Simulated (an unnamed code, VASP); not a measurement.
**PbSe (Clausthalite) in two plane-wave programs**

Aim: how closely do two programs agree when they are given the same cell, functional and k mesh? The cell comes out of the VASP series on this material, whose earlier steps may have relaxed, scaled or displaced it; both programs get it as it stands.

Main program and level: unnamed code; plane waves, with VASP 6.6.1 beside it; relaxation of cell and atoms at r2SCAN and zone-centre phonons at r2SCAN.

### Step 1. Starting point

Symmetry: Fm-3m, No. 225, cubic system. Conventional cell: a = 6.175 Å, b = 6.175 Å, c = 6.175 Å, α = 90.00°, β = 90.00°, γ = 90.00°. Nearest to Pb lie 6 Se at 3.09 Å. Se has 6 Pb at 3.09 Å nearest. Farther neighbours and most contacts between anions are not listed.

### Step 2. The unnamed code: relaxation of cell and atoms, r2SCAN

The unnamed code runs on its default PAW (the set named soft_2) files.

The relaxed volume is the usual yardstick between codes: its relative difference is about their pressure difference at one cell divided by the bulk modulus.

File input.yaml:

```yaml
crystal:
  lattice:
    - [0.0, 3.0873736665, 3.0873736665]
    - [3.0873736665, 0.0, 3.0873736665]
    - [3.0873736665, 3.0873736665, 0.0]
  atoms:
    - { symbol: Pb, position: [0.0, 0.0, 0.0] }
    - { symbol: Se, position: [0.5, 0.5, 0.5] }
hamiltonian:
  xc: r2scan
  pseudopotentials: { kind: paw }
kpoints:
  mp_grid: { grid: [6, 6, 6] }
scf:
  occupations: { method: gaussian, width: 0.05 }
relax:
  f_tol: 0.01
  max_steps: 60
  cell: { stress_tol: 0.05 }
output:
  forces: true
  stress: true
```

Started as:

```bash
$ dft run input.yaml --threads 4 --pin off --max-ram 9216MiB --backend cpu --events-out ev --progress --plain --runs-dir out
```

Numbers of over 12 decimals in the logs are rounded to 6 here.

What it wrote:

```text
Engine: dft, aarch64-unknown-linux-gnu
Pseudopotentials: kind: paw
Pseudopotential: Pb, paw, valence charge 14, recommended cutoff 500 eV (meta_gga), Pb.paw
Pseudopotential: Se, paw, valence charge 16, recommended cutoff 500 eV (meta_gga), Se.paw
Functional definition: r2SCAN
  parameter k0 = 0.174
  parameter k1 = 0.065
  parameter a1 = 4.9479
  exchange = r2scan_x(k0 = k0, k1 = k1, a1 = a1)
  correlation = r2scan_c
Crystal: 2 atoms, lattice volume = 58.857 Å³
Basis set: ecut = 500 eV, 1459 PW (Γ), exchange–correlation on 128×128×128 points (64 copies of the dense FFT grid, shifted against one another)
Bands: 19, of which v1, the nominal top of the filled ones, is band 15 counted from 1 (14 counted from 0)
Symmetry: 48 space group operations
Space group: Fm-3m (ITA 225), of the structure as read, at distance tolerance 3.9e-5 Å
k-points: 16 of 216
Non-local potential: Pb, projectors of the file, l = 0: 2, l = 1: 2, l = 2: 2, l = 3: 2
Non-local potential: Se, projectors of the file, l = 0: 2, l = 1: 2, l = 2: 3, l = 3: 1
PAW form: soft (Blöchl's): semilocal exchange-correlation on the pseudo side does not see the compensation charge
PAW frozen core: Pb, regenerated for the run's functional (the file was generated under x = pbe(κ = 0.804, μ = 0.219515), c = pbe(β = 0.066725))
PAW frozen core: Se, regenerated for the run's functional (the file was generated under x = pbe(κ = 0.804, μ = 0.219515), c = pbe(β = 0.066725))
PAW one-centre angular grid: Pb, 590 points (default); XC on 160 Gauss nodes
PAW one-centre angular grid: Se, 590 points (default); XC on 160 Gauss nodes
Initial density: superposition of atomic densities (neutral atoms: chi_scale 0, normalization atom), corrected by the library's trained network
Initial wavefunctions: pseudopotential atomic-orbital guess
Functional: x = r2scan, c = r2scan; τ floored in thin density (d = 2e-4 eV/Å³)
SCF iter   1: F=—  HF=-17400.337000 eV  |F-HF|=—  |Δ(HF+E_count)|=         —  Δρ=6.14e-3  dr2=2.57e-2  dr2_τ=3.65e-3  ethr=1.77e-3  ⟨swp⟩=6.0  Hψ=1510  notcnv=0
preconditioner: auto → none  [insulator: Δε(μ)=0.688 eV  Ē_g=16.052 eV  σ=0.050 eV  W_gap=1.00  n_scr=14 (ndim 8)  ℏωp=21.6 eV  f_vac=0.023  D(μ)=0.00/eV (n_scr^D=0)  ε∞_Penn≈2.8]
SCF iter   2: F=—  HF=-17400.334828 eV  |F-HF|=—  |Δ(HF+E_count)|=   2.17e-3  Δρ=1.74e-3  dr2=1.23e-3  dr2_τ=3.10e-4  ethr=8.56e-5  ⟨swp⟩=2.0  Hψ=656  notcnv=0
SCF iter   3: F=—  HF=-17400.334916 eV  |F-HF|=—  |Δ(HF+E_count)|=   8.87e-5  Δρ=6.97e-4  dr2=3.18e-4  dr2_τ=1.12e-5  ethr=4.12e-6  ⟨swp⟩=2.0  Hψ=541  notcnv=0
SCF iter   4: F=—  HF=-17400.334936 eV  |F-HF|=—  |Δ(HF+E_count)|=   1.93e-5  Δρ=2.69e-4  dr2=2.59e-5  dr2_τ=1.71e-6  ethr=1.06e-6  ⟨swp⟩=2.0  Hψ=378  notcnv=0
SCF iter   5: F=—  HF=-17400.334948 eV  |F-HF|=—  |Δ(HF+E_count)|=   1.23e-5  Δρ=4.58e-5  dr2=5.78e-7  dr2_τ=1.67e-8  ethr=8.63e-8  ⟨swp⟩=2.8  Hψ=455  notcnv=0
SCF iter   6: F=-17400.334948 eV  HF=-17400.334948 eV  |F-HF|=3.33e-8  |Δ(HF+E_count)|=   2.42e-7  Δρ=1.46e-5  dr2=5.97e-8  dr2_τ=2.18e-9  ethr=3.33e-10  ⟨swp⟩=4.4  Hψ=1083  notcnv=0
SCF 1 converged in 6 iterations: F = -17400.334948 eV  dr2 = 5.97e-8
  greatest PAW one-centre occupation: 1.000 electrons in one spin orbital (limit 2), on the Se atom at site 1 (counted from 0), in its partial waves of l = 2
relax step   1: F+E_penalty+E_count = -17400.33494825 eV  Δ(F+E_penalty+E_count) = +0.000e0 eV  max|allowed force component| = 4.339e-29 eV/Å  Δτ_max = 0.0000 Å  P = +0.052 GPa  Ω = 58.857 Å³  (6 SCF iters, dr2 threshold 1.00e-7 eV, accepted)
[...]
relax step   2: F+E_penalty+E_count = -17400.33495250 eV  Δ(F+E_penalty+E_count) = -4.251e-6 eV  max|allowed force component| = 4.207e-30 eV/Å  Δτ_max = 0.0000 Å  P = -0.025 GPa  Ω = 58.944 Å³  energy of the carried Pulay correction = -3.097e-6 eV  (6 SCF iters, dr2 threshold 6.76e-9 eV, accepted)
[...]
relax step   3: F+E_penalty+E_count = -17400.33495743 eV  Δ(F+E_penalty+E_count) = -4.928e-6 eV  max|allowed force component| = 8.217e-30 eV/Å  Δτ_max = 0.0000 Å  P = -0.025 GPa  Ω = 58.944 Å³  stress off target by 2.48e-2 GPa  SCF on the basis re-selected at this cell (its energy is not comparable with the rows above)  (4 SCF iters)
basis re-selected at this cell: Δ(F+E_penalty+E_count) = -4.928e-6 eV, ΔP = -0.000 GPa vs the last step (what re-selecting the basis moved, of the pressure what is left beyond the Pulay correction that the steps carried, after the strain that the cell walked since its last selection, with what the two solves' SCF thresholds leave and, on support functions, any second-order correction that the steps lacked; it is no m [...]
SCF converged after 4 iterations
Free energy (F): -17400.334957 eV
Harris-Foulkes:  -17400.334957 eV  (|F-HF|=7.28e-12)
Internal energy: -17400.334957 eV  (E = F + TS)
E sigma→0 (E₀):  -17400.334957 eV
Fermi energy:    8.747620 eV
--- Per-component energies (eV) ---
  E_band       = -457.025255
  E_kinetic    = 405.140573
  E_local      = -3575.136203  (includes V_loc(G=0)·N_el)
  E_nonlocal   = -244.729467
  E_hartree    = 1662.719353
  E_xc         = -307.239809
  E_vxc        = -251.367486  (∫ρ·V_xc dr)
  E_paw        = -12356.129382  (= ΣΔE_a)
  E_vpaw       = -132.037789  (= ΣTr[D̂ρ^β])
  E_aug_tail   = -0.000181  (compensation charges beyond the density's cutoff)
  E_vtau       = 15.666573  (kinetic-family band-sum trace: ∫τ·v_τ [+ j·A + Jᵃ·Aᵃ] dr)
  E_ewald      = -2984.160573
  E_core_change = -0.799268  (= ΣΔE_core)
  E_smearing   = -0.000000  (= −TS)
  E_closure    = 0.000000  (closes the sum)
  Σ components = -17400.334957   (vs F -17400.334957, Δ=0.00e0)
--- Forces (eV/Å), atoms counted from 1 ---
  atom   1  Pb    -0.00000000     0.00000000    -0.00000000
  atom   2  Se     0.00000000    -0.00000000    -0.00000000
  max |Σ_I F_I| component: 1.51e-29 eV/Å
--- Stress (GPa, compression-positive) ---
       -0.024760      -0.000000      -0.000000
       -0.000000      -0.024760       0.000000
       -0.000000      -0.000000      -0.024760
  P = ⅓ Tr σ = -0.0248 GPa (-0.248 kbar)
--- Relaxed structure (2 steps of the walk, 2 accepted, 1 SCFs on fresh bases) ---
  F+E_penalty+E_count = -17400.33495743 eV   max|allowed force component| = 8.217e-30 eV/Å   (the final SCF, on the basis selected at the relaxed cell)
  cell:  # Å, volume = 58.9444 Å³
    - [0, 3.088903, 3.088903]
    - [3.088903, 0, 3.088903]
    - [3.088903, 3.088903, 0]
  atoms:
    - { symbol: Pb, position: [0, 0, 0] }
    - { symbol: Se, position: [0.5, 0.5, 0.5] }
```

The job ended after 2.8 s (4 threads of Arm Neoverse V1, shared host; peak memory 0.48 GiB; 9.6 s of CPU time).

### Step 3. VASP: relaxation of cell and atoms, r2SCAN

The same cell, functional, mesh and smearing now go to VASP, with its own data sets and cutoff.

Lines of VASP's logs that name or quote its potential files are left out.

File INCAR:

```
SYSTEM = PbSe
PREC = Accurate
ENCUT = 400
EDIFF = 1E-06
NELM = 100
ISMEAR = 0
SIGMA = 0.05
LREAL = .FALSE.
ALGO = Normal
METAGGA = R2SCAN
LASPH = .TRUE.
NBANDS = 16
LORBIT = 11
LWAVE = .FALSE.
LCHARG = .FALSE.
KPAR = 2
IBRION = 2
NSW = 60
ISIF = 3
EDIFFG = -0.01
```

File POSCAR:

```
PbSe
1.0
    0.0000000000      3.0873736665      3.0873736665
    3.0873736665      0.0000000000      3.0873736665
    3.0873736665      3.0873736665      0.0000000000
Pb Se
1 1
Direct
    0.0000000000      0.0000000000      0.0000000000
    0.5000000000      0.5000000000      0.5000000000
```

File KPOINTS:

```
Automatic mesh
0
Gamma
6 6 6
0 0 0
```

The projector-augmented-wave data sets are Pb_d and Se (PBE family, release 64).

Started as:

```bash
$ mpirun -np 2 vasp_std
```

What it wrote:

```text
[banner, memory and clock lines left out]
running    2 mpi-ranks, on    1 nodes
 distrk:  each k-point on    1 cores,    2 groups
 distr:  one band on    1 cores,    1 groups

 POSCAR found type information on POSCAR PbSe
 POSCAR found :  2 types and       2 ions
|                                                                             |
|               ----> ADVICE to this user running VASP <----                  |
|                                                                             |
|     You enforced a specific xc type in the INCAR file but a different       |
|     [... a line on the potential file left out ...]
|     I HOPE YOU KNOW WHAT YOU ARE DOING!                                     |
|                                                                             |

 LDA part: xc-table for (None), standard interpolation
 POSCAR, INCAR and KPOINTS ok, starting setup
 FFT: planning ... GRIDC
 FFT: planning ... GRID_SOFT
 FFT: planning ... GRID
 WAVECAR not read
 entering main loop
       N       E                     dE             d eps       ncg     rms          rms(c)
DAV:   1     0.838201545131E+02    0.83820E+02   -0.86002E+03   512   0.106E+03
DAV:   2    -0.661116495106E+02   -0.14993E+03   -0.14587E+03   560   0.307E+02
DAV:   3    -0.764917034382E+02   -0.10380E+02   -0.10296E+02   664   0.858E+01
DAV:   4    -0.766864071256E+02   -0.19470E+00   -0.19467E+00   632   0.143E+01
DAV:   5    -0.766935512946E+02   -0.71442E-02   -0.71441E-02   728   0.239E+00    0.295E+00
DAV:   6    -0.719388549209E+02    0.47547E+01   -0.19973E+00   592   0.248E+01    0.218E+00
DAV:   7    -0.719239579398E+02    0.14897E-01   -0.23690E-01   648   0.412E+00    0.112E+00
DAV:   8    -0.719354008569E+02   -0.11443E-01   -0.15366E-02   664   0.154E+00    0.527E-01
DAV:   9    -0.719396703559E+02   -0.42695E-02   -0.78442E-03   624   0.105E+00    0.176E-01
DAV:  10    -0.719395027288E+02    0.16763E-03   -0.37611E-04   664   0.291E-01    0.737E-02
DAV:  11    -0.719395930289E+02   -0.90300E-04   -0.45191E-04   688   0.278E-01    0.470E-02
DAV:  12    -0.719395608914E+02    0.32138E-04   -0.93914E-05   664   0.146E-01    0.687E-03
DAV:  13    -0.719395610349E+02   -0.14354E-06   -0.82455E-06   728   0.358E-02
   1 F= -.71939561E+02 E0= -.71939561E+02  d E =-.719396E+02
 curvature:   0.00 expect dE= 0.000E+00 dE for cont linesearch  0.000E+00
 trial: gam= 0.00000 g(F)=  0.123E-60 g(S)=  0.472E-06 ort = 0.000E+00 (trialstep = 0.100E+01)
 search vector abs. value=  0.472E-06
 reached required accuracy - stopping structural energy minimisation
```

OUTCAR, selected parts (step 3):

```text
ion  position               nearest neighbor table
   1  0.000  0.000  0.000-   2 3.09   2 3.09   2 3.09   2 3.09   2 3.09   2 3.09
   2  0.500  0.500  0.500-   1 3.09   1 3.09   1 3.09   1 3.09   1 3.09   1 3.09

  LATTYP: Found a face centered cubic cell.
 ALAT       =     6.1747473330

 Subroutine GETGRP returns: Found 48 space group operations
 (whereof 48 operations were pure point group operations)

The static configuration has the point symmetry O_h .

 Found     16 irreducible k-points:

   k-points           NKPTS =     16   k-points in BZ     NKDIM =     16   number of bands    NBANDS=     16

   dimension x,y,z NGX =    28 NGY =   28 NGZ =   28
   dimension x,y,z NGXF=    56 NGYF=   56 NGZF=   56

   ENCUT  =  400.0 eV  29.40 Ry    5.42 a.u.   7.12  7.12  7.12*2*pi/ulx,y,z

   NELECT =      20.0000    total number of electrons

 k-points in reciprocal lattice and weights: Automatic mesh
   0.00000000  0.00000000  0.00000000       0.005
   0.16666667  0.00000000  0.00000000       0.037
   0.33333333  0.00000000  0.00000000       0.037
   0.50000000  0.00000000  0.00000000       0.019
   0.16666667  0.16666667  0.00000000       0.028
   0.33333333  0.16666667  0.00000000       0.111
   0.50000000  0.16666667  0.00000000       0.111
  -0.33333333  0.16666667  0.00000000       0.111
  -0.16666667  0.16666667  0.00000000       0.056
[...]
-0.33333333  0.33333333  0.16666667       0.111
  -0.33333333  0.50000000  0.16666667       0.056

 average (electrostatic) potential at core
       1 -98.8003       2 -57.4813

 E-fermi :   4.7832

 k-point     1 :       0.0000    0.0000    0.0000
  band No.  band energies     occupation
    ...
      6      -9.3303      2.00000
      7      -1.8051      2.00000
      8       2.6880      2.00000
      9       2.6880      2.00000
     10       2.6880      2.00000
     11       9.5730      0.00000
     12       9.5730      0.00000
     13       9.5730      0.00000
     14      11.6081      0.00000
     15      11.6081      0.00000
    ...

 k-point     2 :       0.1667    0.0000    0.0000
  band No.  band energies     occupation
    ...
      6      -9.1257      2.00000
      7      -2.4759      2.00000
      8       2.7617      2.00000
      9       2.7617      2.00000
     10       3.1644      2.00000
     11       8.0172      0.00000
     12       8.5299      0.00000
     13       8.5300      0.00000
     14      11.3828      0.00000
     15      12.1914      0.00000
    ...

 k-point     3 :       0.3333    0.0000    0.0000
  band No.  band energies     occupation
    ...
      6      -8.6229      2.00000
      7      -3.6940      2.00000
      8       2.9557      2.00000
      9       2.9557      2.00000
     10       3.9672      2.00000
     11       6.2105      0.00000
     12       7.1468      0.00000
     13       7.1468      0.00000
     14      12.1509      0.00000
     15      13.6733      0.00000
    ...

  Total        0.0025549      0.0025549      0.0025549      0.0000000      0.0000000     -0.0000000
  in kB        0.0695474      0.0695474      0.0695474      0.0000000      0.0000000     -0.0000000
  external PRESSURE =       0.0695474 kB  Pullay stress =       0.0000000 kB

  energy-cutoff  :      400.00
  volume of cell :       58.86
      direct lattice vectors                 reciprocal lattice vectors
     0.000000000  3.087373667  3.087373667    -0.161949946  0.161949946  0.161949946
     3.087373667  0.000000000  3.087373667     0.161949946 -0.161949946  0.161949946
     3.087373667  3.087373667  0.000000000     0.161949946  0.161949946 -0.161949946

 POSITION                                       TOTAL-FORCE (eV/Angst)
 -----------------------------------------------------------------------------------
      0.00000      0.00000      0.00000        -0.000000     -0.000000     -0.000000
      3.08737      3.08737      3.08737         0.000000      0.000000      0.000000
 -----------------------------------------------------------------------------------
    total drift:                               -0.000000      0.000000      0.000000

  FREE ENERGIE OF THE ION-ELECTRON SYSTEM (eV)
  ---------------------------------------------------
  free  energy   TOTEN  =       -71.9395610349 eV

  energy  without entropy=      -71.9395610349  energy(sigma->0) =      -71.93956103

 reached required accuracy - stopping structural energy minimisation

 total charge
# of ion       s       p       d       tot
------------------------------------------
    1        1.476   0.502   9.833  11.810
    2        1.460   2.386   0.016   3.862
--------------------------------------------------
tot          2.937   2.887   9.848  15.672

[... 3 further parts left out ...]
```

CONTCAR:

```
PbSe
   1.00000000000000
     0.0000000000000000    3.0873736665000000    3.0873736665000000
     3.0873736665000000    0.0000000000000000    3.0873736665000000
     3.0873736665000000    3.0873736665000000    0.0000000000000000
  Pb              Se
     1     1
Direct
     0.0000000000000000    0.0000000000000000    0.0000000000000000
     0.5000000000000000    0.5000000000000000    0.5000000000000000
```

The gap is read on the k-mesh alone, so it is an upper bound where the band edges lie off the mesh.

[end of part 1 of 2]

[Lines on the potential files, build, host, timing and source positions are cut from VASP's logs without a mark.]

[Logs are printed without paths, hosts, clocks, repeated set-up lines and the standing remarks that a program may print on its own settings, such as how far it seeks lower states.]

[Hosts, paths, dates, database ids (printed as entryN), source tags and the programs' standing remarks are cut or masked in the printed files.]
